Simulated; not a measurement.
## Equation of state of BaMg₂Sb₂ and its gap

A database entry relaxed whole under r2SCAN (P-3m1):

```xyz
5
Lattice="4.7920 0.0000 0.0000 -2.3960 4.1500 0.0000 0.0000 0.0000 8.1925" Properties=species:S:1:pos:R:3 pbc="T T T"
Ba    0.0000    0.0000    0.0000
Mg    0.0000    2.7667    5.1060
Mg    2.3960    1.3833    3.0865
Sb    0.0000    2.7667    2.2063
Sb    2.3960    1.3833    5.9863
```

The cell was scaled uniformly, its shape held, and the atoms relaxed at each volume with plane-wave PAW DFT (r2SCAN, 500 eV, 6×6×4 Γ-centred mesh, fermi-dirac occupations of width 0.020 eV; no spin, no spin-orbit coupling). One row is withheld.

| volume (Å³/atom) | energy over the lowest (meV/atom) | pressure (GPa) | gap over mesh and path (eV) |
| --- | --- | --- | --- |
| 30.630 | 16.2 | 2.79 | 1.151 |
| 31.282 | ? | ? | ? |
| 31.933 | 1.7 | 0.84 | 1.186 |
| 32.585 | 0.0 | 0.00 | 1.201 |
| 33.237 | 1.5 | -0.75 | 1.215 |
| 33.888 | 6.0 | -1.43 | 1.227 |
| 34.540 | 13.0 | -2.04 | 1.238 |

Fit the pressures of the other rows to the third-order Birch-Murnaghan form.

With f = [(V₀/V)^(2/3) − 1]/2 and P = 3B₀f(1 + 2f)^(5/2)[1 + 3(B₀′ − 4)f/2], least squares gives V₀ = 32.59 Å³ an atom, B₀ = 39.6 GPa and B₀′ = 4.2; the rows miss the fit by less than 0.01 GPa. The slope of the energies differs from these pressures by less than 0.05 GPa.

How does the gap move with volume?

A parabola in ln(V/V₀) through the other rows has the slope dE_g/d ln V = +0.7 eV at V₀, so by B₀ the gap moves by -18 meV a GPa at this fixed shape: it narrows under pressure.

What does the withheld row hold?

The fit gives 1.76 GPa at 31.282 Å³; the run gave 1.76 GPa and 6.9 meV an atom. Its gap is 1.169 eV, against 1.169 eV from the parabola.

Caveats: the shape of the cell was held, so B₀ is an upper bound where the axes differ in stiffness; 0 K, fixed nuclei; the symmetry was kept, and this need not be the phase that is stable at 0 K; one mesh for all volumes; r2SCAN gaps lie as a rule under measured ones; the slope of the gap can be off by tens of per cent, more where shallow d levels or spin-orbit coupling act on the edges; no spin-orbit coupling, which narrows gaps of heavier elements; pressure is positive in compression.

Time and hardware: 8 timed runs behind this (inputs of 5 atoms) needed 27 to 45 s of wall time each (median 39 s), on 2 threads of Intel Xeon Platinum 8488C (Sapphire Rapids). Launch command: `dft run input.yaml --threads 2 --pin off --max-ram 5632MiB --backend cpu --events-out ev --progress --plain --runs-dir out`. The hosts were shared, so the times are rough. The program was a development build.
